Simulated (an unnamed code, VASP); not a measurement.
## Cd4Te3Se (CdSe0.19Te0.81, zincblende) in two plane-wave programs

Aim: how closely do two programs agree when they are given the same cell, functional and k mesh? The cell is invented: As first built, before any earlier steps moved the atoms or strained the cell (in the runner's words): 1x1x1 conventional cells of the CdTe type (8 atoms: 1 Se, 4 Cd, 3 Te); Te/Se share their sites, the best of 600 random draws by like-pair counts in two shells; start lattice by linear mixing of the end members' cells; atoms moved at random by 0.02 A. It may not be a known or stable phase. The cell is taken from a series of runs on this material, whose earlier steps may have relaxed, scaled, displaced or heated it; both programs get it as it stands.

Calculated with the unnamed code; plane waves, with VASP 6.6.1 beside it; HSE06.

## 1. The structure

It takes space group P-43m (No. 215, cubic). Conventional cell: a = 6.515 Å, b = 6.515 Å, c = 6.515 Å, α = 90.00°, β = 90.00°, γ = 90.00°. Nearest to Se lie 4 Cd at 2.72 Å. Nearest to Cd lie 1 Se at 2.72 Å and 3 Te at 2.85 to 2.86 Å. Nearest to Te lie 4 Cd at 2.85 to 2.86 Å. It derives from CdTe. Farther neighbours and most contacts between anions are not listed. That group holds within 0.01 Å; judged at 0.001 Å it is P1 (No. 1).

## 2. The unnamed code: single point, HSE06

The unnamed code runs on its default PAW (the set named soft_2) files.

With cell and atoms fixed, the geometry can't cause a difference; cores, projectors, grids and the points listed under the comparison can.

Contents of input.yaml:

```yaml
crystal:
  lattice:
    - [6.51602, 0.00123, 0.00191]
    - [0.00123, 6.51089, 0.00135]
    - [0.00191, 0.00135, 6.5167]
  atoms:
    - { symbol: Se, position: [0.24873, 0.25053, 0.75022] }
    - { symbol: Cd, position: [0.00764, 0.00919, 0.99203] }
    - { symbol: Cd, position: [0.00733, 0.49212, 0.50889] }
    - { symbol: Cd, position: [0.49029, 0.00911, 0.50906] }
    - { symbol: Cd, position: [0.49018, 0.49155, 0.99139] }
    - { symbol: Te, position: [0.24926, 0.75048, 0.25035] }
    - { symbol: Te, position: [0.74887, 0.25067, 0.25045] }
    - { symbol: Te, position: [0.74899, 0.75071, 0.75063] }
kpoints:
  mp_grid: { grid: [2, 2, 2] }
hamiltonian:
  xc: hse06
scf:
  occupations: { method: fermi_dirac, width: 0.01 }
output:
  forces: true
  eigenvalues: true
```

Command:

```
> dft run input.yaml --threads 8 --pin off --max-ram 15360MiB --backend cpu --events-out ev --progress --plain --runs-dir out
```

Numbers of over 12 decimals in the logs are rounded to 6 here.

Log:

```text
Engine: dft, x86_64-unknown-linux-gnu
Pseudopotentials: kind: paw
Pseudopotential: Se, paw, valence charge 16, recommended cutoff 420 eV (normal), Se.paw
Pseudopotential: Cd, paw, valence charge 20, recommended cutoff 420 eV (normal), Cd.paw
Pseudopotential: Te, paw, valence charge 16, recommended cutoff 420 eV (normal), Te.paw
Functional definition: HSE06
  parameter a = 0.25
  parameter omega = 0.11/bohr
  exchange = pbe_x - a*pbe_x_sr(omega) + a*exact_x_sr(omega)
  correlation = pbe_c
Crystal: 8 atoms, lattice volume = 276.472 Å³
Basis set: ecut = 420 eV, 5449 PW (Γ), exchange–correlation on 90×90×90 points (8 copies of the dense FFT grid, shifted against one another)
Bands: 87, of which v1, the nominal top of the filled ones, is band 72 counted from 1 (71 counted from 0)
Symmetry: 1 space group operations
Space group: P1 (ITA 1), of the structure as read, at distance tolerance 6.5e-5 Å
k-points: 8
Non-local potential: Se, projectors of the file, l = 0: 2, l = 1: 2, l = 2: 3, l = 3: 1
Non-local potential: Cd, projectors of the file, l = 0: 3, l = 1: 2, l = 2: 2, l = 3: 1
Non-local potential: Te, projectors of the file, l = 0: 2, l = 1: 2, l = 2: 2, l = 3: 2
PAW form: soft (Blöchl's): semilocal exchange-correlation on the pseudo side does not see the compensation charge
PAW frozen core: Se, regenerated for the run's functional, and the local potential with it (the file was generated under x = pbe(κ = 0.804, μ = 0.219515), c = pbe(β = 0.066725))
PAW frozen core: Cd, regenerated for the run's functional, and the local potential with it (the file was generated under x = pbe(κ = 0.804, μ = 0.219515), c = pbe(β = 0.066725))
PAW frozen core: Te, regenerated for the run's functional, and the local potential with it (the file was generated under x = pbe(κ = 0.804, μ = 0.219515), c = pbe(β = 0.066725))
PAW one-centre angular grid: Se, 590 points (default); XC on 64 Gauss nodes
PAW one-centre angular grid: Cd, 590 points (default); XC on 64 Gauss nodes
PAW one-centre angular grid: Te, 590 points (default); XC on 64 Gauss nodes
Initial density: superposition of atomic densities (neutral atoms: chi_scale 0, normalization atom), corrected by the library's trained network
Initial wavefunctions: pseudopotential atomic-orbital guess
Functional: x = pbe(κ = 0.804, μ = 0.219515), c = pbe(β = 0.066725), warm-up for x = pbe(κ = 0.804, μ = 0.219515) + 0.25 (exact − pbe) at short range (hse, ω = 0.207870 Å⁻¹), c = pbe(β = 0.066725); HSE06 as pw.x's `hse` composes it (authors' and Libxc's form: `xc: wpbeh`)
SCF iter   1: F=—  HF=-59430.478946 eV  |F-HF|=—  |Δ(HF+E_count)|=         —  Δρ=9.82e-4  dr2=4.82e-3  ethr=1.77e-3  ⟨swp⟩=8.4  Hψ=2893  notcnv=0
preconditioner: auto → none  [insulator: Δε(μ)=0.458 eV  Ē_g=11.172 eV  σ=0.010 eV  W_gap=1.00  n_scr=80 (ndim 8)  ℏωp=18.9 eV  f_vac=0.208  D(μ)=0.00/eV (n_scr^D=0)]
SCF iter   2: F=—  HF=-59430.480017 eV  |F-HF|=—  |Δ(HF+E_count)|=   1.07e-3  Δρ=4.63e-4  dr2=1.24e-3  ethr=3.34e-6  ⟨swp⟩=7.2  Hψ=2325  notcnv=0  defer=13
iter 3 solved again at ethr=5.87e-8 eV; its pass at ethr=8.64e-7 eV (dr2=8.46e-5 eV) is discarded
SCF iter   3: F=—  HF=-59430.479925 eV  |F-HF|=—  |Δ(HF+E_count)|=   9.26e-5  Δρ=1.64e-4  dr2=8.39e-5  ethr=5.87e-8  ⟨swp⟩=3.1  Hψ=2971  notcnv=0  defer=1
SCF iter   4: F=-59430.480154 eV  HF=-59430.480099 eV  |F-HF|=5.45e-5  |Δ(HF+E_count)|=   1.75e-4  Δρ=7.43e-5  dr2=1.25e-5  ethr=5.83e-8  ⟨swp⟩=3.1  Hψ=1460  notcnv=0  defer=1
SCF 1 stopped early in 4 iterations: F = -59430.480154 eV  dr2 = 1.25e-5
  greatest PAW one-centre occupation: 1.000 electrons in one spin orbital (limit 2), on the Cd atom at site 3 (counted from 0), in its partial waves of l = 0
Initial density: handed on by an earlier stage of this run
Initial wavefunctions: those handed on with the density
Functional: x = pbe(κ = 0.804, μ = 0.219515) + 0.25 (exact − pbe) at short range (hse, ω = 0.207870 Å⁻¹), c = pbe(β = 0.066725); HSE06 as pw.x's `hse` composes it (authors' and Libxc's form: `xc: wpbeh`)
Exchange kernel: α = 0.2500, screened, ω = 0.2079 Å⁻¹, Wigner–Seitz truncation, v(0) = 1002.1102 eV·Å³, q-mesh 2×2×2, nearest image of the exchange supercell L = 13.02 Å, pair-density grid 30×30×30, without the augmentation charges, whose exchange is taken in its separable form by FFT convolution over the k-point mesh (sized by the pseudopotential files, 45×45×45 at the most), smooth part of the exact exchange by density-matrix convolution
Frozen-core exchange: fock
SCF iter   1: F=—  HF=-59460.741673 eV  |F-HF|=—  |Δ(HF+E_count)|=         —  Δρ=5.64e-3  dr2=6.83e-2  ethr=8.71e-8  ⟨swp⟩=11.9  Hψ=3671  notcnv=0
[...]
SCF 2 stopped early in 7 iterations: F = -59460.752935 eV  dr2 = 6.58e-6
  Residual-converged pass: ⟨swp⟩=4.0  Hψ=1941  notcnv=0  max |occ|·‖R‖ = 5.6e-6 eV (tolerance 6.7e-6 eV)  dr2=6.60e-6  dr2_onsite=2.29e-8  max |Δocc| = 0.0e0
  greatest PAW one-centre occupation: 1.000 electrons in one spin orbital (limit 2), on the Cd atom at site 2 (counted from 0), in its partial waves of l = 1
hybrid outer 1: dexx = +3.738e-2 eV, tail = 2.87e-4 eV
Exchange kernel: α = 0.2500, screened, ω = 0.2079 Å⁻¹, Wigner–Seitz truncation, v(0) = 1002.1102 eV·Å³, q-mesh 2×2×2, nearest image of the exchange supercell L = 13.02 Å, pair-density grid 30×30×30, without the augmentation charges, whose exchange is taken in its separable form by FFT convolution over the k-point mesh (sized by the pseudopotential files, 45×45×45 at the most), smooth part of the exact exchange by density-matrix convolution
Frozen-core exchange: fock
SCF iter   1: F=—  HF=-59460.753433 eV  |F-HF|=—  |Δ(HF+E_count)|=         —  Δρ=4.79e-5  dr2=3.47e-6  ethr=9.97e-7  ⟨swp⟩=6.5  Hψ=1556  notcnv=0
preconditioner: auto → none  [insulator: Δε(μ)=1.330 eV  Ē_g=12.972 eV  σ=0.010 eV  W_gap=1.00  n_scr=80 (ndim 8)  ℏωp=18.9 eV  f_vac=0.209  D(μ)=0.00/eV (n_scr^D=0)]
SCF iter   2: F=—  HF=-59460.753434 eV  |F-HF|=—  |Δ(HF+E_count)|=   9.82e-7  Δρ=1.76e-5  dr2=7.87e-7  ethr=2.26e-9  ⟨swp⟩=4.0  Hψ=2077  notcnv=0
SCF iter   3: F=—  HF=-59460.753433 eV  |F-HF|=—  |Δ(HF+E_count)|=   1.54e-7  Δρ=8.15e-6  dr2=2.28e-7  ethr=3.99e-10  ⟨swp⟩=3.1  Hψ=1500  notcnv=0  defer=1
SCF iter   4: F=—  HF=-59460.753435 eV  |F-HF|=—  |Δ(HF+E_count)|=   1.17e-6  Δρ=3.30e-6  dr2=3.84e-8  ethr=4.10e-11  ⟨swp⟩=5.5  Hψ=2335  notcnv=0  defer=6
SCF iter   5: F=—  HF=-59460.753435 eV  |F-HF|=—  |Δ(HF+E_count)|=   1.14e-8  Δρ=1.09e-6  dr2=6.00e-9  ethr=2.24e-11  ⟨swp⟩=4.0  Hψ=1453  notcnv=0
SCF iter   6: F=-59460.753435 eV  HF=-59460.753435 eV  |F-HF|=2.91e-10  |Δ(HF+E_count)|=   1.51e-9  Δρ=4.44e-7  dr2=1.23e-9  ethr=4.30e-12 (applied; sched 3.56e-12)  ⟨swp⟩=3.4  Hψ=1520  notcnv=0
SCF 3 converged in 6 iterations: F = -59460.753435 eV  dr2 = 1.23e-9
  Residual-converged pass: ⟨swp⟩=3.0  Hψ=1452  notcnv=0  max |occ|·‖R‖ = 8.3e-7 eV (tolerance 8.9e-7 eV)  dr2=1.23e-9  dr2_onsite=1.54e-10  max |Δocc| = 0.0e0
  greatest PAW one-centre occupation: 1.001 electrons in one spin orbital (limit 2), on the Cd atom at site 1 (counted from 0), in its partial waves of l = 1
hybrid outer 2: dexx = +1.751e-6 eV, tail = 1.34e-7 eV, Δε = 3.02e-3 eV (about 1.07e-4 eV left of the loop's levels), ΔF = 3.45e-3 eV/Å (tail 1.05e-3)
Exchange kernel: α = 0.2500, screened, ω = 0.2079 Å⁻¹, Wigner–Seitz truncation, v(0) = 1002.1102 eV·Å³, q-mesh 2×2×2, nearest image of the exchange supercell L = 13.02 Å, pair-density grid 30×30×30, without the augmentation charges, whose exchange is taken in its separable form by FFT convolution over the k-point mesh (sized by the pseudopotential files, 45×45×45 at the most), smooth part of the exact exchange by density-matrix convolution
Frozen-core exchange: fock
SCF iter   1: F=—  HF=-59460.753435 eV  |F-HF|=—  |Δ(HF+E_count)|=         —  Δρ=1.41e-6  dr2=3.57e-9  ethr=4.67e-10  ⟨swp⟩=10.4  Hψ=1778  notcnv=0
preconditioner: auto → none  [insulator: Δε(μ)=1.330 eV  Ē_g=12.971 eV  σ=0.010 eV  W_gap=1.00  n_scr=80 (ndim 8)  ℏωp=18.9 eV  f_vac=0.209  D(μ)=0.00/eV (n_scr^D=0)]
SCF iter   2: F=-59460.753435 eV  HF=-59460.753435 eV  |F-HF|=4.37e-11  |Δ(HF+E_count)|=  1.75e-10  Δρ=3.29e-7  dr2=2.43e-10  ethr=4.64e-12 (applied; sched 2.36e-12)  ⟨swp⟩=4.0  Hψ=1622  notcnv=0
SCF 4 converged in 2 iterations: F = -59460.753435 eV  dr2 = 2.43e-10
  Residual-converged pass: ⟨swp⟩=3.0  Hψ=1437  notcnv=0  max |occ|·‖R‖ = 7.8e-7 eV (tolerance 1.0e-6 eV)  dr2=2.43e-10  dr2_onsite=2.14e-11  max |Δocc| = 0.0e0
hybrid outer 3: dexx = +1.865e-9 eV, tail = 5.83e-10 eV, Δε = 2.00e-4 eV (about 2.15e-5 eV left of the loop's levels), ΔF = 1.54e-4 eV/Å (tail 7.85e-5)
hybrid SCF converged: 3 outer / 15 inner (+4 warm-up), last move |dexx| = 1.86e-9 eV, tail = 5.83e-10 eV
Stability not checked: this state was not tested for a lower state beside it, because the functional holds exact exchange (a hybrid, or Hartree-Fock), whose exchange loop this test does not read (fock_operator; see scf.lower_state_search)
Free energy (F): -59460.753435 eV
Frozen-core exchange: fock
Harris-Foulkes:  -59460.753435 eV  (|F-HF|=4.37e-11)
Internal energy: -59460.753435 eV  (E = F + TS)
E sigma→0 (E₀):  -59460.753435 eV
Fermi energy:    6.851696 eV
--- Per-component energies (eV) ---
  E_band       = -3731.254275
  E_kinetic    = 2678.805939
  E_local      = -23258.283327  (includes V_loc(G=0)·N_el)
  E_nonlocal   = -1392.946514
  E_hartree    = 11510.257635
  E_xc         = -946.015942
  E_vxc        = -1028.743159  (∫ρ·V_xc dr)
  E_exx        = -556.724900  (= α·E_x^exact, valence–valence)
  E_paw        = -31946.076345  (= ΣΔE_a)
  E_vpaw       = -2637.151643  (= ΣTr[D̂ρ^β])
  E_aug_tail   = -0.001085  (compensation charges beyond the density's cutoff)
  E_ewald      = -15545.747767
  E_core_change = -4.021129  (= ΣΔE_core)
  E_smearing   = -0.000000  (= −TS)
  E_closure    = 0.000000  (closes the sum)
  Σ components = -59460.753435   (vs F -59460.753435, Δ=-7.28e-12)
--- Forces (eV/Å), atoms counted from 1 ---
  atom   1  Se     0.00095034     0.00067194     0.00144135
  atom   2  Cd    -0.00478364    -0.00587044     0.00410481
  atom   3  Cd    -0.00309767     0.00527972    -0.00493416
  atom   4  Cd     0.00523276    -0.00518272    -0.00489861
  atom   5  Cd     0.00471786     0.00598905     0.00537515
  atom   6  Te    -0.00384219     0.00042686     0.00074696
  atom   7  Te     0.00084755    -0.00073725    -0.00040004
  atom   8  Te    -0.00000640    -0.00056150    -0.00145405
  max |Σ_I F_I| component: 1.86e-5 eV/Å
--- Band table (eV; the first three rows and the last of 8) ---
  k-point 0: bands = [... 68 lower, 4.4802, 6.1774, 6.1806, 6.1822, 7.5121, 9.6447, 9.6461, 9.8446, ... 11 higher]
  k-point 1: bands = [... 68 lower, 4.9652, 4.9671, 5.3334, 5.3361, 9.9113, 9.9544, 10.3656, 10.4803, ... 11 higher]
  k-point 2: bands = [... 68 lower, 4.9617, 4.9652, 5.3299, 5.3341, 9.9091, 9.9551, 10.3619, 10.4788, ... 11 higher]
  k-point 7: bands = [... 68 lower, 5.5677, 5.5686, 5.6878, 5.6919, 8.3407, 9.0653, 9.0658, 9.0709, ... 11 higher]
```

It took 51 s on 8 threads of Intel Xeon at 2.70GHz, shared host; peak memory 3.9 GiB.

The column dr2 measures how far the density is from self-consistency, as an energy; F and HF (Harris–Foulkes) agree once it is small.

(Continued in part 2 of 2.)

[Lines on the potential files, build, host, timing and source positions are cut from VASP's logs without a mark.]

[Logs are printed without paths, hosts, clocks, repeated set-up lines and the standing remarks that a program may print on its own settings, such as how far it seeks lower states.]

[Hosts, paths, dates, database ids (printed as entryN), source tags and the programs' standing remarks are cut or masked in the printed files.]

[VASP runs that did not converge can be left out without a line of their own.]
